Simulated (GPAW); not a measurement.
LuSe:

```
Lu Se
1.0
     0.00000    2.78800    2.78800
     2.78800    0.00000    2.78800
     2.78800    2.78800    0.00000
Lu Se
1 1
Direct
  0.00000 0.00000 0.00000
  0.50000 0.50000 0.50000
```

```yaml
Program: GPAW 26.7.0
Task: single point
Functional: PBE
Potentials_or_basis: GPAW PAW data sets (gpaw-data 1.2.1)
Cutoff: 800 eV
Basis: pw
k_mesh: 8 × 8 × 8
Occupations: fermi-dirac, width 0.05 eV
Spin: no spin polarisation
```

On this cell: pressure 3.2 GPa; largest force zero by symmetry; band gap on the k mesh none (metal or under the smearing width).

The same run follows on a disturbed copy (atoms moved at random, drawn with an rms of 0.05 Å):

```
Lu Se
1.0
     0.00000    2.78800    2.78800
     2.78800    0.00000    2.78800
     2.78800    2.78800    0.00000
Lu Se
1 1
Direct
  0.01550 0.00010 0.98664
  0.49845 0.50782 0.50102
```

Problem. What changes?

Solution. The energy (extrapolated to zero smearing) moves by +8.4 meV/atom; pressure 3.4 GPa; largest force 0.498 eV/Å; band gap on the k mesh none (metal or under the smearing width).

Forces on the atoms (eV/Å):
```
Lu   0.457 -0.054 -0.190
Se  -0.457  0.054  0.190
```

Stress tensor (GPa, compression positive):
```
 3.75  0.01  0.05
 0.01  3.19 -0.01
 0.05 -0.01  3.28
```

Caveats: one-centre terms of the f shell are cut off.

Time and hardware: of two timed runs behind this (PBE single point; inputs of 2 atoms), the shorter took 34 s of wall time and the longer 4.8 min, on one thread of Intel Xeon Platinum 8488C (Sapphire Rapids). The hosts were shared with other jobs, which can slow a run.
